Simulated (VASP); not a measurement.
# CdTe in VASP: one cell, several levels of theory, part 1 of 2

What does VASP give for CdTe in the zincblende structure, the cell held fixed? Runs: PBE, r2SCAN. The results are then set beside those of the unnamed code for the same cell.

The runs shown are made with VASP 6.6.1. PAW datasets, plane waves. No spin polarisation and no zero-point or thermal motion.

**Measured values to compare with.**

**Q: What is the structure, and how large is the cell?**

A: The phase is cubic zinc blende, space group $F\bar{4}3m$, and the compiled cell edge at room temperature is $a = 6.4805 \pm 0.0004$ Å [1]. A static, zero-kelvin cell should be smaller by several thousandths of an ångström, because thermal expansion and zero-point motion both enlarge the measured one; that is well beyond the quoted uncertainty. In a nanocrystalline quantum-dot film on ZMO/CdS, annealed at low temperature, electron microscopy gives a (111) spacing of about $0.369$ nm [13]. This is a little over 1% below the spacing implied by the bulk cell, and is a doubtful guide to the ideal crystal.

**Q: What are the band gap and the nearby optical energies?**

A: The compiled gap is $1.606$ eV at 2 K [3], and the free-exciton binding energy is $10$ meV [6]. An exciton line therefore lies below the gap by that amount. Spin-orbit splitting raises the valence-band top, so a calculation without it should give a gap larger by about $0.3$ eV, other things being equal. Zero-point motion lowers the measured gap further. The $E_1$ transition is put at $3.44$ eV at 77 K and $3.28$ eV at room temperature [5], a fall of $0.16$ eV on warming.

**Q: What are the zone-centre phonons and the dielectric constants?**

A: Compiled room-temperature Raman values are $140$ cm$^{-1}$ for the TO mode and $169$ cm$^{-1}$ for the LO mode [2]. A second compilation has $140$ and $170$ cm$^{-1}$ [5], and infrared reflectivity also gives $140$ cm$^{-1}$ for TO [10]. The static relative permittivity is $10.2$ [4] and the high-frequency constant $7.2$ [7], both at room temperature. With the TO and LO frequencies above, they satisfy the Lyddane–Sachs–Teller relation to within a few per cent. Like the other figures from reference works, these suit a general comparison better than a fine test.

**Q: How stiff is the crystal, and how do its bands respond to shear?**

A: The compiled elastic constants are $C_{11} = 53.3$, $C_{12} = 36.5$ and $C_{44} = 20.4$ GPa [9]. The first two imply a bulk modulus of about $42$ GPa, as also tabulated [8]. For the valence-band shear deformation potential $b$, one paper quotes two earlier experimental results, $-1.05 \pm 0.01$ eV and $1.24$ eV, the second printed without a minus sign [12]. Their magnitudes differ by roughly $0.2$ eV. The same paper describes its own result as close to the first [12].

**Q: What happens under pressure?**

A: In a Bridgman-grown n-type single crystal compressed at room temperature, resistivity, carrier density and mobility change abruptly at about $4$ GPa [11]. The authors assign this to the transition to the rock-salt phase and find it in agreement with X-ray diffraction [11]. An onset seen on compression can lie above the equilibrium pressure that calculated enthalpies give.

Sources

[1] a printed reference work, on crystal structures and unit cells of minerals
[2] a printed reference work, on zone-centre phonons in semiconductors and insulators
[3] a printed reference work, on properties of compound semiconductors and elemental semiconductors
[4] a printed reference work, on semiconductor lattice properties for microwave transistors
[5] a printed reference work, on Raman scattering in narrow gap semiconductors
[6] a printed reference work, on luminescence-related properties of II-VI compound semiconductors
[7] a printed reference work, on mercury cadmium telluride alloy properties for infrared detectors
[8] a printed reference work, on semiconductor families for infrared photodetectors
[9] a printed reference work, on elastic constants of cubic semiconductor crystals
[10] a printed reference work, on infrared lattice optical properties of polar semiconductors
[11] "Hall-effect and resistivity measurements in CdTe and ZnTe at high pressure: Electronic structure of impurities in the zincblende phase and the semi-metallic or metallic character of the high-pressure phases" (2010, arXiv:1009.4304)
[12] "Angle-resolved optically detected magnetic resonance as a tool for strain determination in nanostructures" (2021, arXiv:2106.06451)
[13] "Study on the Aqueous CdTe Quantum Dots Solar Device Deposited by Blade Coating on Magnesium Zinc Oxide Window Layer" (2022, doi:10.3390/nano12091523)

Compared below:

A printed reference work, data compilation reports, for a bulk crystal of CdTe at 0 K: band gap 1.607 eV.

The runs below are set against these values where they give the same quantity.

## Step 1: The system as given

The cell comes from an earlier relaxation with r2SCAN in another program.

It is cubic, F-43m (No. 216); a = 6.560 Å in the conventional setting, 35.29 Å³ an atom. Cd has 4 Te at 2.84 Å; Te has 4 Cd at 2.84 Å.

As a file:

```xyz
2
Lattice="0.0000 3.2800 3.2800 3.2800 0.0000 3.2800 3.2800 3.2800 0.0000" Properties=species:S:1:pos:R:3 pbc="T T T"
Cd    0.0000    0.0000    0.0000
Te    1.6400    1.6400    1.6400
```

## Step 2: PBE

Input file INCAR:

```
ENCUT = 520.000000
SIGMA = 0.020000
EDIFF = 1.00e-07
GGA = PE
PREC = Accurate
IBRION = -1
ISIF = 2
ISMEAR = -1
NBANDS = 16
NELM = 120
NSW = 0
LASPH = .TRUE.
LCHARG = .FALSE.
LWAVE = .FALSE.
LREAL = .FALSE.
```

Input file KPOINTS:

```
KPOINTS created by Atomic Simulation Environment
0
Gamma
6 6 6
0 0 0
```

Input file KPOINTS_OPT:

```
special points
6
Reciprocal
0.0000000000 0.0000000000 0.0000000000 1
-0.5000000000 -0.5000000000 0.0000000000 1
-0.3750000000 -0.3750000000 0.2500000000 1
-0.3750000000 0.0000000000 0.3750000000 1
0.0000000000 0.0000000000 0.5000000000 1
-0.5000000000 -0.2500000000 0.2500000000 1
```

Input file POSCAR:

```
Cd Te
 1.0000000000000000
    -0.0000000000000000    3.2799551161722134    3.2799551161722134
     3.2799551161722134    0.0000000000000000    3.2799551161722134
     3.2799551161722134    3.2799551161722134    0.0000000000000000
 Cd  Te
   1   1
Cartesian
  0.0000000000000000  0.0000000000000000 -0.0000000000000000
  1.6399775580861065  1.6399775580861065  1.6399775580861065
```

The run uses the recommended PBE PAW datasets (18 valence electrons a neutral cell).

On the command line:

```console
$ mpirun -np 1 vasp_std
```

Standard output, without the iteration lines:

```text
POSCAR found type information on POSCAR CdTe
 POSCAR found :  2 types and       2 ions
 LDA part: xc-table for (Slater+PW92), standard interpolation
 POSCAR, INCAR and KPOINTS ok, starting setup
 FFT: planning ... GRIDC
 FFT: planning ... GRID_SOFT
 FFT: planning ... GRID
 WAVECAR not read
 entering main loop
 Start KPOINTS_OPT (optional k-point list driver)
k-point batch [1-6\6]
```

OSZICAR:

```text
N       E                     dE             d eps       ncg     rms          rms(c)
DAV:   1     0.993998466008E+02    0.99400E+02   -0.83171E+03   520   0.972E+02
DAV:   2    -0.150839201845E+01   -0.10091E+03   -0.96214E+02   592   0.235E+02
DAV:   3    -0.500163088141E+01   -0.34932E+01   -0.34883E+01   640   0.459E+01
DAV:   4    -0.503327542500E+01   -0.31645E-01   -0.31644E-01   736   0.377E+00
DAV:   5    -0.503334944574E+01   -0.74021E-04   -0.74021E-04   672   0.178E-01    0.520E+00
DAV:   6    -0.481385716618E+01    0.21949E+00   -0.37352E-01   600   0.713E+00    0.431E+00
DAV:   7    -0.479840374730E+01    0.15453E-01   -0.10344E-01   568   0.207E+00    0.168E+00
DAV:   8    -0.479937616990E+01   -0.97242E-03   -0.10326E-02   576   0.114E+00    0.452E-01
DAV:   9    -0.479971599577E+01   -0.33983E-03   -0.94845E-04   592   0.314E-01    0.102E-01
DAV:  10    -0.479977632615E+01   -0.60330E-04   -0.11052E-04   632   0.996E-02    0.548E-02
DAV:  11    -0.479981704437E+01   -0.40718E-04   -0.80546E-05   584   0.550E-02    0.373E-02
DAV:  12    -0.479981618408E+01    0.86029E-06   -0.30610E-06   640   0.133E-02    0.224E-02
DAV:  13    -0.479981597252E+01    0.21157E-06   -0.61200E-07   616   0.364E-03    0.131E-02
DAV:  14    -0.479981606813E+01   -0.95609E-07   -0.95355E-07   576   0.541E-03
   1 F= -.47998161E+01 E0= -.47998161E+01  d E =-.772421E-09
       N       E                     dE             ncg
DAV:   1     0.512355645604E+03   -0.25243E+04      192
DAV:   2    -0.132669103812E+03   -0.64502E+03      248
DAV:   3    -0.156304761448E+03   -0.23636E+02      216
DAV:   4    -0.156520760542E+03   -0.21600E+00      328
DAV:   5    -0.156521153392E+03   -0.39285E-03      232
DAV:   6    -0.156521161683E+03   -0.82904E-05      312
DAV:   7    -0.156521161799E+03   -0.11616E-06      208
DAV:   8    -0.156521161802E+03   -0.32476E-08      224
```

The lines after F= are the extra pass for the points of KPOINTS_OPT, at fixed density; their E is not a total energy.

From OUTCAR:

```text
k-points           NKPTS =     16   k-points in BZ     NKDIM =     16   number of bands    NBANDS=     16

   NELECT =      18.0000    total number of electrons

   dimension x,y,z NGX =    36 NGY =   36 NGZ =   36
   dimension x,y,z NGXF=    72 NGYF=   72 NGZF=   72

  energy-cutoff  :      520.00
  volume of cell :       70.57
      direct lattice vectors                 reciprocal lattice vectors
     0.000000000  3.279955116  3.279955116    -0.152441110  0.152441110  0.152441110
     3.279955116  0.000000000  3.279955116     0.152441110 -0.152441110  0.152441110
     3.279955116  3.279955116  0.000000000     0.152441110  0.152441110 -0.152441110

 k-points in reciprocal lattice and weights: KPOINTS created by Atomic Simulation Env
   0.00000000  0.00000000  0.00000000       0.005
   0.16666667  0.00000000  0.00000000       0.037
   0.33333333  0.00000000  0.00000000       0.037
   0.50000000  0.00000000  0.00000000       0.019
   0.16666667  0.16666667  0.00000000       0.028
   0.33333333  0.16666667  0.00000000       0.111
   0.50000000  0.16666667  0.00000000       0.111
  -0.33333333  0.16666667  0.00000000       0.111
[... 8 more k-points ...]

 E-fermi :   2.3688

 k-point     1 :       0.0000    0.0000    0.0000
  band No.  band energies     occupation
      1      -8.9440      2.00000
      2      -6.1450      2.00000
      3      -6.1450      2.00000
      4      -6.1450      2.00000
      5      -5.9108      2.00000
      6      -5.9108      2.00000
      7       2.0273      2.00000
      8       2.0273      2.00000
      9       2.0273      2.00000
     10       2.6870      0.00000
     11       6.6500      0.00000
     12       6.6500      0.00000
     13       6.6500      0.00000
     14       9.4405      0.00000
     15      11.3192      0.00000
     16      11.3192      0.00000

 k-point     2 :       0.1667    0.0000    0.0000
  band No.  band energies     occupation
      1      -8.8525      2.00000
      2      -6.1282      2.00000
      3      -6.1282      2.00000
      4      -6.0651      2.00000
      5      -5.9117      2.00000
      6      -5.9117      2.00000
      7       0.3346      2.00000
      8       1.8160      2.00000
      9       1.8160      2.00000
     10       3.7960      0.00000
     11       6.7367      0.00000
     12       6.9719      0.00000
     13       6.9719      0.00000
     14      10.4274      0.00000
     15      10.4830      0.00000
     16      10.4830      0.00000

 k-point     3 :       0.3333    0.0000    0.0000
  band No.  band energies     occupation
      1      -8.6702      2.00000
      2      -6.0994      2.00000
      3      -6.0994      2.00000
      4      -5.9081      2.00000
      5      -5.9081      2.00000
      6      -5.8066      2.00000
      7      -1.4125      2.00000
      8       1.4598      2.00000
      9       1.4598      2.00000
     10       3.9085      0.00000
     11       7.2538      0.00000
     12       7.2538      0.00000
     13       8.1944      0.00000
     14      10.1005      0.00000
     15      10.8672      0.00000
     16      10.8672      0.00000

 k-point     4 :       0.5000    0.0000    0.0000
  band No.  band energies     occupation
      1      -8.5812      2.00000
      2      -6.0881      2.00000
      3      -6.0881      2.00000
      4      -5.9026      2.00000
      5      -5.9026      2.00000
      6      -5.5864      2.00000
      7      -2.1957      2.00000
      8       1.3044      2.00000
      9       1.3044      2.00000
     10       3.8080      0.00000
     11       7.2262      0.00000
     12       7.2262      0.00000
     13       9.0749      0.00000
     14      10.5501      0.00000
     15      12.2468      0.00000
     16      12.2468      0.00000

 k-point     5 :       0.1667    0.1667    0.0000
  band No.  band energies     occupation
      1      -8.8224      2.00000
      2      -6.1112      2.00000
      3      -6.1112      2.00000
      4      -6.0642      2.00000
      5      -5.9176      2.00000
      6      -5.9039      2.00000
      7       0.3130      2.00000
      8       1.4660      2.00000
      9       1.4660      2.00000
     10       4.4020      0.00000
     11       5.7900      0.00000
     12       7.5511      0.00000
     13       7.5511      0.00000
     14       9.2269      0.00000
     15      11.1336      0.00000
     16      11.5583      0.00000

 k-point     6 :       0.3333    0.1667    0.0000
  band No.  band energies     occupation
      1      -8.6715      2.00000
      2      -6.0883      2.00000
      3      -6.0786      2.00000
      4      -5.9521      2.00000
      5      -5.8986      2.00000
      6      -5.8323      2.00000
      7      -0.9958      2.00000
      8       0.9744      2.00000
      9       1.0831      2.00000
     10       4.8163      0.00000
     11       6.0827      0.00000
     12       7.7517      0.00000
     13       8.1037      0.00000
     14       9.8440      0.00000
     15      11.7160      0.00000
     16      11.7571      0.00000

 k-point     7 :       0.5000    0.1667    0.0000
  band No.  band energies     occupation
      1      -8.5541      2.00000
      2      -6.0750      2.00000
      3      -6.0647      2.00000
      4      -5.9244      2.00000
      5      -5.8999      2.00000
      6      -5.5623      2.00000
      7      -2.0038      2.00000
      8       0.4751      2.00000
      9       1.0049      2.00000
     10       4.7468      0.00000
     11       6.7426      0.00000
     12       7.9442      0.00000
     13       8.5519      0.00000
     14      10.7832      0.00000
     15      11.9578      0.00000
     16      12.3284      0.00000

 k-point     8 :      -0.3333    0.1667    0.0000
  band No.  band energies     occupation
      1      -8.5830      2.00000
      2      -6.0774      2.00000
      3      -6.0760      2.00000
      4      -5.9135      2.00000
      5      -5.9121      2.00000
      6      -5.6356      2.00000
      7      -1.7601      2.00000
      8       0.3511      2.00000
      9       1.2828      2.00000
     10       4.7863      0.00000
     11       6.9990      0.00000
     12       7.6483      0.00000
     13       8.3005      0.00000
     14      10.4731      0.00000
     15      11.1529      0.00000
     16      12.2988      0.00000

 k-point     9 :      -0.1667    0.1667    0.0000
  band No.  band energies     occupation
      1      -8.7312      2.00000
      2      -6.1092      2.00000
      3      -6.0960      2.00000
      4      -5.9471      2.00000
      5      -5.9191      2.00000
      6      -5.8866      2.00000
      7      -0.6085      2.00000
      8       0.8620      2.00000
      9       1.7025      2.00000
     10       4.5937      0.00000
     11       6.7198      0.00000
     12       7.1944      0.00000
     13       7.5223      0.00000
     14       9.7573      0.00000
     15      10.9480      0.00000
     16      11.7171      0.00000

 k-point    10 :       0.3333    0.3333    0.0000
  band No.  band energies     occupation
      1      -8.5839      2.00000
      2      -6.0384      2.00000
      3      -6.0384      2.00000
      4      -5.9872      2.00000
      5      -5.8900      2.00000
      6      -5.7242      2.00000
      7      -1.3398      2.00000
      8       0.6284      2.00000
      9       0.6284      2.00000
     10       4.7839      0.00000
     11       5.1899      0.00000
     12       9.2799      0.00000
     13       9.4285      0.00000
     14       9.4285      0.00000
     15      12.2186      0.00000
     16      13.8520      0.00000

 k-point    11 :       0.5000    0.3333    0.0000
  band No.  band energies     occupation
      1      -8.4989      2.00000
      2      -6.0356      2.00000
      3      -6.0195      2.00000
      4      -5.9677      2.00000
      5      -5.8908      2.00000
      6      -5.5007      2.00000
      7      -1.9156      2.00000
      8       0.0076      2.00000
      9       0.5025      2.00000
     10       4.8744      0.00000
     11       5.7295      0.00000
     12       8.9323      0.00000
     13       9.6303      0.00000
     14      10.9568      0.00000
     15      12.6091      0.00000
     16      13.3225      0.00000

 k-point    12 :      -0.3333    0.3333    0.0000
  band No.  band energies     occupation
      1      -8.4992      2.00000
      2      -6.0532      2.00000
      3      -6.0366      2.00000
      4      -5.9344      2.00000
      5      -5.9060      2.00000
      6      -5.4484      2.00000
      7      -1.9413      2.00000
      8      -0.4233      2.00000
      9       0.7924      2.00000
     10       5.0678      0.00000
     11       7.0731      0.00000
     12       8.8091      0.00000
     13       8.9460      0.00000
     14       9.4595      0.00000
     15      10.9840      0.00000
     16      14.1212      0.00000

[... the tables of k-points 13 to 16 left out ...]

  Total        0.4946020      0.4946020      0.4946020      0.0000000      0.0000000      0.0000000
  in kB       11.2287855     11.2287855     11.2287855      0.0000000      0.0000000      0.0000000
  external PRESSURE =      11.2287855 kB  Pullay stress =       0.0000000 kB

 POSITION                                       TOTAL-FORCE (eV/Angst)
 -----------------------------------------------------------------------------------
      0.00000      0.00000      0.00000        -0.000000     -0.000000     -0.000000
      1.63998      1.63998      1.63998         0.000000      0.000000      0.000000
 -----------------------------------------------------------------------------------
    total drift:                               -0.000000     -0.000000     -0.000000

  FREE ENERGIE OF THE ION-ELECTRON SYSTEM (eV)
  ---------------------------------------------------
  free  energy   TOTEN  =        -4.7998160681 eV

  energy  without entropy=       -4.7998160674  energy(sigma->0) =       -4.79981607
```

Hardware: 1 MPI rank of Intel Xeon Platinum 8488C, shared host.

The levels at the points of KPOINTS_OPT are read from vasprun.xml.

Levels at the named points, in eV from the top of band v (v: the last filled band by count, c: the next):

```tsv
point	v−1	v	c	c+1
Γ	0.00	0.00	0.66	4.62
X	-1.74	-1.74	2.67	2.68
U	-2.40	-1.44	2.91	4.47
K	-2.40	-1.44	2.91	4.47
L	-0.72	-0.72	1.78	5.20
W	-2.18	-2.05	4.13	4.69
```

PBE gives a direct gap of 0.66 eV at Γ. The pressure is 1.12 GPa; the forces vanish within 0.01 eV/Å.

(Continued in part 2 of 2.)
